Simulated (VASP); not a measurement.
Sc2Ge2O7: electric field gradients with PBE

The system is Sc2Ge2O7.

```
Sc Ge O
1.0
     0.00000    4.81190    4.81190
     4.81190    0.00000    4.81190
     4.81190    4.81190    0.00000
Sc Ge O
4 4 14
Cartesian
  6.0149 6.0149 6.0149
  6.0149 3.6089 3.6089
  3.6089 6.0149 3.6089
  3.6089 3.6089 6.0149
  3.6089 1.2030 3.6089
  3.6089 3.6089 1.2030
  1.2030 3.6089 3.6089
  1.2030 1.2030 1.2030
  7.2178 7.2178 7.2178
  7.6324 4.8119 4.8119
  4.8119 1.9914 4.8119
  4.8119 4.8119 7.6324
  4.8119 7.6324 4.8119
  4.8119 4.8119 1.9914
  0.4146 2.4059 2.4059
  1.9914 4.8119 4.8119
  2.4059 0.4146 2.4059
  2.4059 2.4059 0.4146
  2.4059 2.4059 4.3973
  2.4059 4.3973 2.4059
  4.3973 2.4059 2.4059
  4.8119 4.8119 4.8119
```

The cell comes from a database or a generator and needn't be the stable form of this composition.

- Program: VASP 6.6.1
- Task: electric field gradients
- Functional: PBE
- Potentials or basis: VASP PAW PBE potentials, release 64 (Sc_sv, Ge_d, O)
- Cutoff: 520 eV
- k mesh: 4 × 4 × 4
- Occupations: fermi-dirac, width 0.02 eV
- Spin: no spin polarisation
- Dipole correction: no
- Further INCAR settings: LREAL = Auto; ALGO = Fast; EDIFF = 1e-08; NBANDS = 109

* Pressure: 6.7 GPa
* Largest force: 0.274 eV/Å
* Band gap on the k mesh: 3.81 eV, indirect (least direct gap 3.83 eV)

Forces in eV/Å, atoms in the order of the input:
```
Sc   0.000  0.000  0.000
Sc   0.000  0.000  0.000
Sc   0.000  0.000  0.000
Sc   0.000  0.000  0.000
Ge   0.000  0.000  0.000
Ge   0.000  0.000  0.000
Ge   0.000  0.000  0.000
Ge   0.000  0.000  0.000
O    0.000  0.000  0.000
O   -0.274  0.000  0.000
O    0.000  0.274  0.000
O    0.000  0.000 -0.274
O    0.000 -0.274  0.000
O    0.000  0.000  0.274
O   -0.274  0.000  0.000
O    0.274  0.000  0.000
O    0.000 -0.274  0.000
O    0.000  0.000 -0.274
O    0.000  0.000  0.274
O    0.000  0.274  0.000
O    0.274  0.000  0.000
O    0.000  0.000  0.000
```

Levels at points of the mesh, in eV from the valence-band top:
| k point | band 88 | band 89 | band 90 | band 91 | band 92 | band 93 | band 94 | band 95 | band 96 | band 97 |
| --- | --- | --- | --- | --- | --- | --- | --- | --- | --- | --- |
| (0.00, 0.00, 0.00) | -0.50 | -0.50 | -0.11 | -0.11 | -0.11 | 3.89 | 3.89 | 3.89 | 4.01 | 4.01 |
| (0.50, 0.00, 0.00) | -1.02 | -0.74 | -0.45 | -0.12 | -0.12 | 3.97 | 3.98 | 3.98 | 4.41 | 4.41 |
| (0.50, 0.50, 0.00) | -0.68 | -0.41 | -0.41 | 0.00 | 0.00 | 3.83 | 3.83 | 4.43 | 4.43 | 4.53 |

Electric field gradients, principal values (V/Å²):
```tsv
atom	Vxx	Vyy	Vzz
1 Sc	25.285	25.285	-50.569
2 Sc	25.285	25.287	-50.572
3 Sc	25.285	25.287	-50.572
4 Sc	25.285	25.287	-50.572
5 Ge	-13.203	-13.204	26.406
6 Ge	-13.203	-13.204	26.406
7 Ge	-13.203	-13.204	26.406
8 Ge	-13.200	-13.200	26.401
9 O	0.003	0.003	-0.006
10 O	11.080	48.287	-59.367
11 O	11.079	48.287	-59.366
12 O	11.080	48.287	-59.367
13 O	11.080	48.287	-59.367
14 O	11.079	48.287	-59.366
15 O	11.079	48.287	-59.366
16 O	11.079	48.287	-59.366
17 O	11.079	48.287	-59.366
18 O	11.079	48.287	-59.366
19 O	11.080	48.287	-59.367
20 O	11.080	48.287	-59.367
21 O	11.080	48.287	-59.367
22 O	0.003	0.003	-0.006
```

Run time: 12 min on 1 thread of Intel(R) Xeon(R) 6975P-C (Granite Rapids), with other jobs on the host, peak memory 0.45 GiB.

A k mesh can miss the band edges. A hybrid or GW would open this gap; PBE tends to underestimate it.
